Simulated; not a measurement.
Wanted: the native input for a run.

* Task: single point
* Functional: PBE
* Potentials or basis: all-electron LAPW, scalar-relativistic
* Cutoff: 253 eV (chosen from the basis error)
* Basis error allowed: 0.001 eV/atom
* k mesh: 6 × 6 × 7
* Occupations: fermi-dirac, width 0.05 eV
* Spin: no spin polarisation

LaN:

```
La N
1.0
     4.45848    0.00000    0.00000
     0.00000    4.45848    0.00000
     0.00000    0.00000    3.75611
La N
2 2
Direct
  0.00000 0.50000 0.73851
  0.50000 0.00000 0.26149
  0.00000 0.00000 0.00000
  0.50000 0.50000 0.00000
```

The cell comes from a database or a generator and needn't be the stable form of this composition.

These files were run (other wordings do the same):

input.yaml

```yaml
crystal:
  lattice:
    - [4.458485, 0.0, 0.0]
    - [0.0, 4.458485, 0.0]
    - [0.0, 0.0, 3.756109]
  atoms:
    - { symbol: La, position: [0.0, 0.5, 0.73851] }
    - { symbol: La, position: [0.5, 0.0, 0.26149] }
    - { symbol: "N", position: [0.0, 0.0, 0.0] }
    - { symbol: "N", position: [0.5, 0.5, 0.0] }
kpoints:
  mp_grid: { grid: [6, 6, 7] }
scf:
  occupations: { method: fermi_dirac, width: 0.05 }
hamiltonian:
  xc: pbe
  pseudopotentials: { kind: all_electron, lapw: { basis_error: 0.001 } }
output:
  forces: true
  stress: true
  eigenvalues: true
  populations: true
```

Potentials or basis: all-electron LAPW, scalar-relativistic.

The run is started by

```sh
$ dft run input.yaml --threads 4 --pin off --max-ram 12288MiB --backend cpu --events-out ev --progress --plain --runs-dir out
```

It gave:

```json
{
  "Pressure": "0.0 GPa",
  "Largest force": "0.020 eV/Å",
  "Band gap on the k mesh": "1.69 eV, indirect (least direct gap 1.96 eV)",
  "Loewdin charges": "La +0.61; N -0.58 e"
}
```

Caveat: spin-orbit coupling is left out, which moves the levels of the heavy elements; an odd mesh through Γ misses points on the zone boundary, where band edges often lie.

It took 12 s on 4 threads of AMD EPYC 7R43 64-Core Processor (Zen 3), on a shared host, peak memory 0.48 GiB.
